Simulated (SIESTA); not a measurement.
BeSe under changes of volume

One of the cells (16.616 Å³/atom); the others are scaled copies at fixed shape and fractional positions:

```
CELL_PARAMETERS angstrom
0.00000 2.55179 2.55179
2.55179 0.00000 2.55179
2.55179 2.55179 0.00000
ATOMIC_POSITIONS crystal
Se 0.75000 0.75000 0.75000
Be 0.00000 0.00000 0.00000
```

* Program: SIESTA 5.4.2
* Functional: PBE
* Potentials or basis: PseudoDojo 0.4 standard (PBE files)
* Basis: DZP (energy shift 0.002 Ry)
* Grid cutoff: 800 Ry
* Energy shift: 0.002 Ry
* k mesh: 9 × 9 × 9
* Occupations: fermi-dirac, width 0.05 eV
* Spin: no spin polarisation

```csv
volume (Å³/atom),energy over the lowest point (meV/atom),pressure (GPa),gap on the mesh (eV)
15.313,90.70,15.7,2.90
15.639,60.26,13.6,2.93
15.965,?,?,?
16.616,16.31,4.4,3.03
16.942,7.00,4.4,3.06
17.268,0.00,2.0,3.08
```

Problem. What does the run at 15.965 Å³/atom give?

Solution. Energy over the lowest point 37.55 meV/atom; pressure 8.5 GPa; gap on the mesh 2.97 eV.

Worked out: A Birch-Murnaghan fit of order 3 (a polynomial in V^(-2/3)) to the other rows has no minimum within the range. It gives 39.84 meV/atom at 15.965 Å³/atom, against the run's 37.55, and -dE/dV = 8.3 GPa, against 8.5. A straight line through the other rows of the gap, of slope 1.55 eV per unit of ln V, gives 2.96 eV, against the run's 2.97.

Energies are extrapolated to zero smearing.

Caveats: semicore shells carry a single zeta, which can move pressures by several GPa and volumes by a few percent; an odd mesh through Γ misses points on the zone boundary, where band edges often lie; the basis of atomic orbitals isn't converged, which shifts pressures, moduli and gaps. Spin-orbit coupling on Se is left out.

Run times: 6 timed runs behind this (PBE single point; inputs of 2 atoms) needed 28 to 31 s of wall time each (median 30 s), on one thread of Arm Neoverse V2. Launch command of the longest: `siesta < BeSe.fdf > BeSe.out 2>&1`. The hosts were shared, so the times are rough.
